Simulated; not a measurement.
# What is wrong with this input? (SnO)

Intended: SnO, PBE, plane waves and PAW. The input:

```yaml
crystal:
  lattice:
    - [2.736912, -2.737796, 0.0]
    - [2.736912, 2.737796, 0.0]
    - [0.0, 0.0, 10.22196]
  atoms:
    - { symbol: Sn, position: [0.736547, 0.263453, 0.863858] }
    - { symbol: Sn, position: [0.263453, 0.736547, 0.136142] }
    - { symbol: Sn, position: [0.763453, 0.236547, 0.363858] }
    - { symbol: Sn, position: [0.236547, 0.763453, 0.636142] }
    - { symbol: O, position: [0.261944, 0.238056, 0.25] }
    - { symbol: O, position: [0.738056, 0.761944, 0.75] }
    - { symbol: O, position: [0.238056, 0.261944, 0.75] }
    - { symbol: O, position: [0.761944, 0.738056, 0.25] }
basis:
  ecutwfc: 110
kpoints:
  mp_grid: { grid: [10, 10, 4] }
hamiltonian:
  xc: pbe
scf:
  occupations: { method: gaussian, width: 0.02 }
  max_iter: 71
output:
  forces: true
  stress: true
  eigenvalues: true
```

Command:

```bash
dft run input.yaml --threads 2 --pin off --max-ram 5120MiB --backend cpu --events-out ev --progress --plain --runs-dir out
```

Output, shortened (HF is the Harris–Foulkes energy, dr2 the density residual in eV):

```text
Warning: basis.ecutwfc = 110 eV is below the records' recommended 420 eV, and the density's cutoff is lower with it unless basis.ecutrho_ratio is high enough to keep the records' density cutoff: compare with a run at a higher cutoff
Pseudopotential: Sn, paw, valence charge 14, recommended cutoff 420 eV (normal)
Pseudopotential: O, paw, valence charge 6, recommended cutoff 420 eV (normal)
Crystal: 8 atoms, lattice volume = 153.188 Å³
Basis set: ecut = 110 eV, 405 PW (Γ), exchange–correlation on 30×30×72 points (8 copies of the dense FFT grid, shifted against one another)
Bands: 48, of which v1, the nominal top of the filled ones, is band 40 counted from 1 (39 counted from 0)
Symmetry: 8 space group operations
Space group: Cmce (ITA 64), of the structure as read, at distance tolerance 5.4e-5 Å
k-points: 93 of 400
Initial density: superposition of atomic densities, corrected by the library's trained network
SCF iter   1: HF=-25762.096996 eV  Δρ=6.53e-1  dr2=4.61e2
SCF iter   2: HF=-25540.692939 eV  Δρ=2.36e-1  dr2=9.53e1
SCF iter   3: HF=-25506.540737 eV  Δρ=8.96e-2  dr2=2.04e1
SCF iter   4: HF=-25501.058980 eV  Δρ=2.16e-2  dr2=5.71e-1
   ...
automatic band count: iteration 5 solves 47 bands in place of 48: the levels show a gap, and the empty bands left out lie too high to hold charge; the band table lists the bands solved (type scf.n_extra_bands for more)
automatic band count: iteration 8 solves 46 bands in place of 47: the levels show a gap, and the empty bands left out lie too high to hold charge; the band table lists the bands solved (type scf.n_extra_bands for more)
SCF iter   9: HF=-25500.823602 eV  Δρ=3.84e-5  dr2=1.46e-6
SCF iter  10: HF=-25500.823603 eV  Δρ=1.27e-5  dr2=1.28e-7
SCF iter  11: F=-25500.823603 eV  HF=-25500.823603 eV  Δρ=2.54e-6  dr2=6.10e-9
SCF 1 converged in 11 iterations: F = -25500.823603 eV  dr2 = 6.10e-9
SCF converged after 11 iterations
Free energy (F): -25500.823603 eV
E sigma→0 (E₀):  -25500.823603 eV
Entropy (-TS):   -0.000000 eV (-0.000 meV/atom)
Fermi energy:    8.171847 eV
--- Forces (eV/Å), atoms counted from 1 ---
  atom   1  Sn     0.00000000     0.75375236    -0.02379357
  atom   2  Sn    -0.00000000    -0.75375236     0.02379357
  atom   3  Sn     0.00000000    -0.75375236    -0.02379357
  atom   4  Sn     0.00000000     0.75375236     0.02379357
  atom   5  O     -0.00000000     0.25114086     0.00000000
  atom   6  O      0.00000000    -0.25114086     0.00000000
  atom   7  O     -0.00000000    -0.25114086    -0.00000000
  atom   8  O      0.00000000     0.25114086    -0.00000000
--- Stress (GPa, compression-positive) ---
      -49.294982       0.000000       0.000000
        0.000000     -44.735315       0.000000
        0.000000       0.000000     -33.203080
  P = ⅓ Tr σ = -42.4111 GPa (-424.111 kbar)
```

**Question.** The run converged, but its numbers aren't those of the intended crystal and state. Why?

**Answer.** The fault is a cutoff far under the potentials' need. The plane waves can't represent the pseudo-wavefunctions. The cure is the recommended cutoff.

Mended input, as a difference (which also takes the iteration limit of the reference run):

```diff
 basis:
-  ecutwfc: 110
+  ecutwfc: 420
 scf:
-  max_iter: 71
```

The mended run converges, with a pressure of -0.39 GPa, a largest force of 0.096 eV/Å, a gap on the mesh of 0.53 eV. The faulty run's energy lay 108 eV per atom higher.

The mended run took 72 s on 2 threads of Intel(R) Xeon(R) Processor @ 2.50GHz (Skylake/Cascade Lake), with other jobs on the host, peak memory 0.73 GiB.

This form isn't the usual stable structure of the compound.